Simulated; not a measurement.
LiO: the effect of functional

LiO:

```
CELL_PARAMETERS angstrom
2.72400 0.00000 0.00000
0.00000 2.72400 0.00000
0.00000 0.00000 2.17369
ATOMIC_POSITIONS crystal
O 0.50000 0.50000 0.50000
Li 0.00000 0.00000 0.00000
```

The cell comes from a database or a generator and needn't be the stable form of this composition.

The cell isn't the ideal one: volume scaled by 1.06.

Alike in all runs:

| Item | Value |
| --- | --- |
| Program | unnamed code |
| Task | single point |
| Potentials or basis | all-electron LAPW, scalar-relativistic |
| Basis error allowed | 0.001 eV/atom |
| k mesh | 10 × 10 × 12 |
| Occupations | fermi-dirac, width 0.05 eV |
| Spin | no spin polarisation |

```csv
functional,cutoff,pressure (GPa)
LDA,289 eV (chosen from the basis error),?
PBEsol,289 eV (chosen from the basis error),-9.8
r2SCAN,290 eV (chosen from the basis error),-10.0
```

What does the run with functional LDA give?

Pressure -14.5 GPa.

Caveats: an odd number of electrons without spin polarisation forces a metal; a magnetic or distorted state may lie lower.

Wall time of the runs with 2 atoms in the input: LDA single point, 48 s; r2SCAN single point, 63 s; PBEsol single point, 69 s. They ran on one thread of Intel Xeon at 2.5 GHz (Skylake/Cascade Lake). This isn't a like-for-like benchmark. The hosts were shared, and the program was a development build.
